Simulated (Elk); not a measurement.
**Deep levels in Ca**

```
Ca
1.0
     0.00000    2.78841    2.78841
     2.78841    0.00000    2.78841
     2.78841    2.78841    0.00000
Ca
1
Direct
  0.00000 0.00000 0.00000
```

The conventional cell has a = 5.577 Å, b = 5.577 Å, c = 5.577 Å, α = 90.00°, β = 90.00°, γ = 90.00°. Ca (atom 1) is surrounded by 12 Ca at 3.94 Å.

Structure from Materials Project entry mp-45 (possibly hypothetical), not relaxed further.

Computed with DFT, PBE, all-electron APW+lo, Dirac cores, scalar-relativistic bands in Elk 11.2.3 with local patches.

Numerical set-up: a Γ-centred 9×9×9 k mesh, Fermi–Dirac smearing of 0.0816 eV, R·Kmax = 8 on the mean sphere radius, lmax = 10, no spin polarisation; local orbitals for empty d or f shells were added to the species files; no run of a second program bears this one out, and levels, gaps and moments can depend on Elk's basis and start.

Levels are Kohn–Sham eigenvalues in eV below the Fermi level. Cores are solved by the Dirac equation on point nuclei, without Breit or QED terms; the bands are scalar-relativistic. These are initial-state values: measured binding energies are usually larger (except deep s levels of the heaviest atoms), while splittings and shifts carry over better.

Q: List the core levels of Ca.

A: 1s 3943.9, 2s 409.14, 2p1/2 331.97, 2p3/2 328.29.

Q: What are the spin–orbit splittings of the core shells of Ca?

A: 2p 3.7 eV.

Run time: the Elk run behind this took 31 s of wall time on one thread of Arm Neoverse V1. Launch command: `OMP_NUM_THREADS=1 elk`. The host was shared, so the time is rough.
